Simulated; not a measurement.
**A run on TiCo$_{2}$ that went wrong**

The input below was meant for crystalline TiCo$_{2}$, with PBE, plane waves and PAW.

```yaml
crystal:
  lattice:
    - [0.0, 3.352, 3.352]
    - [3.352, 0.0, 3.352]
    - [3.352, 3.352, 0.0]
  atoms:
    - { symbol: Ti, position: [0.5, 0.5, 0.5], spin: -0.35 }
    - { symbol: Ti, position: [0.75, 0.75, 0.75], spin: -0.35 }
    - { symbol: Co, position: [0.125, 0.125, 0.125], spin: 0.88 }
    - { symbol: Co, position: [0.625, 0.125, 0.125], spin: 0.88 }
    - { symbol: Co, position: [0.125, 0.125, 0.625], spin: 0.88 }
    - { symbol: Co, position: [0.125, 0.625, 0.125], spin: 0.88 }
basis:
  ecutwfc: 420
kpoints:
  mp_grid: { grid: [10, 10, 10] }
hamiltonian:
  xc: pbe
scf:
  occupations: { method: fermi_dirac, width: 0.3 }
output:
  forces: true
  stress: true
  eigenvalues: true
  populations: true
magnetization:
  spin_polarized: true
```

Command:

```bash
dft run input.yaml --threads 1 --pin off --max-ram 2560MiB --backend cpu --events-out ev --progress --plain --runs-dir out
```

The program printed (HF is the Harris–Foulkes energy, dr2 the density residual in eV):

```text
k-points: 47 of 1000
Initial density: superposition of atomic densities
Starting moments: Σ|m| = 4.22 μB on 6 of 6 sites
SCF iter   1: HF=-25507.239503 eV  Δρ=7.29e-2 (↑7.29e-2 ↓4.85e-2) dr2=6.92e0  dr2_m=3.59e-1  M=2.079 μB ∫|m|=2.795 μB
spin=Collinear: Kerker preconditioning applied to the charge; magnetization (m = ρ↑ − ρ↓) channel mixes plain (no charge-response kernel on spin).
SCF iter   2: HF=-25504.445505 eV  Δρ=3.11e-2 (↑2.28e-2 ↓3.11e-2) dr2=2.80e0  dr2_m=1.60e-1  M=2.015 μB ∫|m|=2.824 μB
SCF iter   3: HF=-25505.390303 eV  Δρ=2.87e-2 (↑1.38e-2 ↓2.87e-2) dr2=1.96e0  dr2_m=1.48e-1  M=1.807 μB ∫|m|=2.649 μB
SCF iter   4: HF=-25507.027533 eV  Δρ=2.14e-2 (↑5.19e-3 ↓2.14e-2) dr2=5.19e-1  dr2_m=9.10e-2  M=1.247 μB ∫|m|=2.073 μB
   ...
SCF 1 converged in 17 iterations: F = -25507.098972 eV  dr2 = 1.76e-11
Starting moments: Σ|m| = 16 μB on 6 of 6 sites
spin=Collinear: Kerker preconditioning applied to the charge; magnetization (m = ρ↑ − ρ↓) channel mixes plain (no charge-response kernel on spin).
SCF iter  25: F=-25507.098972 eV  HF=-25507.098972 eV  Δρ=1.50e-6 (↑1.50e-6 ↓1.37e-6) dr2=7.37e-10  dr2_m=1.01e-9  M=-0.001 μB ∫|m|=0.002 μB
SCF iter  26: F=-25507.098972 eV  HF=-25507.098972 eV  Δρ=8.46e-7 (↑1.94e-7 ↓8.46e-7) dr2=6.45e-10  dr2_m=1.61e-10  M=-0.001 μB ∫|m|=0.001 μB
SCF iter  27: F=-25507.098972 eV  HF=-25507.098972 eV  Δρ=2.28e-7 (↑2.28e-7 ↓1.51e-7) dr2=3.77e-11  dr2_m=1.87e-11  M=-0.000 μB ∫|m|=0.000 μB
SCF 2 converged in 27 iterations: F = -25507.098972 eV  dr2 = 3.77e-11
the search or the solves at the SCF's close seem to have found levels that the self-consistency loop had missed (the run counts 1). By its estimate they hold under 1e-12 electrons; where the run keeps them, the occupations were computed again with them
WARN: the starting moments were not kept: the SCF closed with an absolute magnetisation of 1.9e-4 μB, where they sum to 4.22 μB in size (6 sites). That is at most 0.1 of that sum. Measured as dr2_m measures the in/out step, that magnetisation stands 1.5e-8 eV from none, at or under the dr2_threshold of 1.0e-7 eV: it is no larger than a step whose dr2_m would equal this threshold. The system may hold no moment …
SCF converged after 17 iterations
Magnetization: -0.0001 μB (45.9999 up, 46.0001 down)
Absolute magnetization: 0.0002 μB (∫|ρ↑−ρ↓|, with the PAW one-centre terms)
Per-site moments (μB) at R_I (Å): [(1.4501e-5, 1.1464), (1.4501e-5, 1.1464), (-3.7129e-5, 0.9777), (-3.7129e-5, 0.9777), (-3.7129e-5, 0.9777), (-3.7129e-5, 0.9777)]
Free energy (F): -25507.098972 eV
E sigma→0 (E₀):  -25505.767595 eV
Entropy (-TS):   -2.662754 eV (-443.792 meV/atom)
Fermi energy:    16.988802 eV
--- Forces (eV/Å), atoms counted from 1 ---
  atom   1  Ti    -0.00000000     0.00000000    -0.00000000
  atom   2  Ti    -0.00000000     0.00000000     0.00000000
  atom   3  Co     0.00000000    -0.00000000    -0.00000000
  atom   4  Co     0.00000000    -0.00000000    -0.00000000
  atom   5  Co     0.00000000    -0.00000000     0.00000000
  atom   6  Co     0.00000000    -0.00000000    -0.00000000
--- Stress (GPa, compression-positive) ---
       -2.029064      -0.000000       0.000000
        0.000000      -2.029064      -0.000000
        0.000000       0.000000      -2.029064
  P = ⅓ Tr σ = -2.0291 GPa (-20.291 kbar)
```

**Question.** The run converged, but its numbers aren't those of the intended crystal and state. Why?

**Answer.** The fault is a smearing that washes the moments out. A wide smearing acts like a high electronic temperature and shrinks the moments. The cure is a narrower smearing.

Fix (which also takes the starting moments of the reference run):

```diff
 crystal:
   atoms:
-    - { symbol: Ti, position: [0.5, 0.5, 0.5], spin: -0.35 }
-    - { symbol: Ti, position: [0.75, 0.75, 0.75], spin: -0.35 }
-    - { symbol: Co, position: [0.125, 0.125, 0.125], spin: 0.88 }
-    - { symbol: Co, position: [0.625, 0.125, 0.125], spin: 0.88 }
-    - { symbol: Co, position: [0.125, 0.125, 0.625], spin: 0.88 }
-    - { symbol: Co, position: [0.125, 0.625, 0.125], spin: 0.88 }
+    - { symbol: Ti, position: [0.5, 0.5, 0.5], spin: -0.36 }
+    - { symbol: Ti, position: [0.75, 0.75, 0.75], spin: -0.36 }
+    - { symbol: Co, position: [0.125, 0.125, 0.125], spin: 0.9 }
+    - { symbol: Co, position: [0.625, 0.125, 0.125], spin: 0.9 }
+    - { symbol: Co, position: [0.125, 0.125, 0.625], spin: 0.9 }
+    - { symbol: Co, position: [0.125, 0.625, 0.125], spin: 0.9 }
 scf:
-  occupations: { method: fermi_dirac, width: 0.3 }
+  occupations: { method: gaussian, width: 0.1 }
```

With the mended input the run converges and gives site moments (μB) Ti -0.32 (×2), Co +0.80 (×4), no gap. The faulty run's energy lay 2.72 meV per atom higher. The faulty run also carried warnings: seeded moment not kept.

Time of the mended run: 53 s on 1 thread of Arm Neoverse V1, with other jobs on the host, peak memory 0.6 GiB.